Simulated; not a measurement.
## BP: the effect of functional

Crystal: BP.

```
CELL_PARAMETERS angstrom
3.23027 0.00000 0.00000
-1.61514 2.79750 0.00000
0.00000 0.00000 5.35969
ATOMIC_POSITIONS crystal
P 0.33333 0.66667 0.37459
P 0.66667 0.33333 0.87459
B 0.33333 0.66667 0.00041
B 0.66667 0.33333 0.50041
```

Measurements of this composition are mostly on another form, of space group No. 216.

The cell isn't the ideal one: volume scaled by 1.04.

Alike in all runs:

```yaml
Program: an electronic-structure code
Task: single point
Potentials_or_basis: built-in PAW
k_mesh: 10 × 10 × 5
Occupations: fermi-dirac, width 0.05 eV
Spin: no spin polarisation
```

```tsv
functional	cutoff	gap on the mesh (eV)	pressure (GPa)	largest force (eV/Å)
r2SCAN	500 eV (not typed: the program's choice for these potentials)	1.42	-5.8	0.02
LDA	420 eV (not typed: the program's choice for these potentials)	1.17	-10.5	0.03
PBEsol	420 eV (not typed: the program's choice for these potentials)	?	?	?
```

**Question.** What does the run with functional PBEsol give?

**Answer.** gap on the mesh 1.12 eV; pressure -7.4 GPa; largest force 0.02 eV/Å.

Caveats: odd divisions of the mesh miss points on the zone boundary, where band edges often lie, so the gap on the mesh can be too wide; the PAW data sets come from PBE, with cores solved anew for the run's functional, which leaves a small shift of forces and pressure.

A k mesh can miss the band edges.

Runs at the PBE level aren't shown here.

Wall times with 4 atoms in the input: LDA single point, 1.6 s; PBEsol single point, 2.5 s; r2SCAN single point, 3.4 s. They ran on one thread of Intel Xeon at 2.3 GHz. Launch command: `dft run input.yaml --threads 1 --pin off --max-ram 3584MiB --backend cpu --events-out ev --progress --plain --runs-dir out`. The times give a sense of scale, and aren't a controlled comparison. The hosts were shared, and the program was a development build.
